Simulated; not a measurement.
## TlGaF6: where the heat goes in a short trajectory

All numbers below come from DFT PBE, scalar-relativistic, plane waves, PAW. Cutoff 420 eV, shifted (0.5, 0.5, 0.5 steps) 2×2×2 k-points, Fermi–Dirac smearing of 0.1 eV. The mesh is coarse. Spin–orbit coupling is left out, which can shift energies with elements as heavy as these. No spin polarisation.

16 atoms start on the lattice sites below (V = 221.3 Å³, 1.04 times the source cell's; static pressure 0.60 GPa, largest force component 0.05 eV/Å) with velocities drawn for 1200 K; Langevin thermostat aiming at the same temperature, at which the real crystal may have melted, fixed cell, 46 steps of 4 fs.

```
Tl Ga F
1.0
    -2.58194   -4.47205    0.00000
     2.58194   -1.49068   -4.79206
     5.16388   -2.98137    4.79206
Tl Ga F
2 2 12
Cartesian
  2.5819 -4.4720 0.0000
  0.0000 0.0000 0.0000
  0.0000 -2.9814 -2.3960
  2.5819 -1.4907 2.3960
  0.7720 -1.6176 -1.2823
  3.3539 -6.0897 -1.2823
  0.7950 -4.3318 -1.2823
  5.9589 -4.3318 -1.2823
  3.5969 -5.9761 3.5097
  3.5969 -2.9947 -1.2823
  4.3688 -4.6123 1.2823
  -0.7950 -4.6123 1.2823
  1.5670 -2.9680 -3.5097
  1.5670 -5.9494 1.2823
  4.3919 -7.3265 1.2823
  1.8100 -2.8544 1.2823
```

| t (fs) | T (K) | kinetic energy (meV/atom) | potential energy over the first frame (meV/atom) | P with the kinetic part (GPa) |
| --- | --- | --- | --- | --- |
| 0.0 | 1125 | 145.4 | 0.0 | 1.73 |
| 12.0 | 874 | 112.9 | 37.0 | 3.35 |
| 24.0 | 802 | 103.6 | 86.5 | 5.18 |
| 36.0 | 612 | 79.1 | 113.8 | 6.15 |
| 48.0 | 1110 | 143.4 | 101.1 | 6.94 |
| 60.0 | 1004 | 129.8 | 94.1 | 7.35 |
| 72.0 | 1070 | 138.3 | 106.7 | 8.36 |
| 84.0 | 669 | 86.5 | 124.7 | 8.47 |
| 96.0 | 957 | 123.7 | 118.0 | 5.92 |
| 108.0 | 731 | 94.5 | 119.0 | 3.01 |
| 120.0 | 1006 | 130.0 | 115.4 | 2.32 |
| 132.0 | 1068 | 138.1 | 105.0 | 2.68 |
| 144.0 | 1020 | 131.8 | 84.2 | 1.85 |
| 156.0 | 799 | 103.3 | 79.3 | 1.29 |
| 168.0 | 961 | 124.2 | 107.7 | 4.47 |
| 180.0 | 713 | 92.2 | 117.6 | 6.12 |

T counts 3N degrees of freedom. Means over every step of the second half, not only the rows shown: T = 901 K, kinetic energy 116.5 meV/atom, potential energy 105.5 meV/atom, P = 3.44 GPa.

**Question.** Does the potential energy follow equipartition for harmonic vibrations?

**Answer.** In a harmonic crystal each vibration holds as much potential as kinetic energy on average; T is counted on all 3N degrees of freedom here, and the thermostat also drives the centre of mass, which has no potential energy, so the share is (N − 1)/N of the kinetic energy, 109.2 meV/atom. The run has 105.5, a ratio of 0.97. That is near one, as for a crystal vibrating about its sites. The time step adds a little: a Verlet scheme lowers a mode's mean kinetic energy against its potential energy by the factor 1 − (ωΔt)²/4. So short a run gives a rough mean. T is still well under the temperature that the thermostat aims for.

**Question.** Split the rise of pressure into the kinetic part and the rest. Can a thermal Grüneisen parameter be estimated?

**Answer.** The program counts the kinetic part as N k_B T/V = 0.90 GPa. The pressure lies 2.84 GPa over the static one in all, so the forces add 1.94 GPa. For a harmonic mode with ω ∝ V^(−γ) and an amplitude that scales with the cell, the forces add (2γ − 2/3)U/V, which needs no equipartition; when U equals the kinetic energy K, this and the kinetic part 2K/(3V) sum to the Mie–Grüneisen γE_th/V. With U = N × 105.5 meV, γ = 1/3 + V ΔP_forces/(2U) = 1.13, for harmonic vibrations a mean over the modes weighted by their potential energy, for uniform scaling of the cell (in a layered or otherwise anisotropic crystal this differs from γ under hydrostatic pressure). Most solids fall between 1 and 3, and tetrahedral, framework and layered ones often lower; anharmonic motion and pressure swings in a cell of 16 atoms make this value uncertain by tenths or more.

Wall time of the runs with 16 atoms in the input: PBE single point, 2.2 s; PBE dynamics run, 75 s. They ran on 4 threads (processor not recorded). Launch command: `dft run input.yaml --threads 4 --pin off --max-ram 5120MiB --backend cpu --events-out ev --progress --plain --runs-dir out`. The times give a sense of scale, and aren't a controlled comparison. The program was a development build.
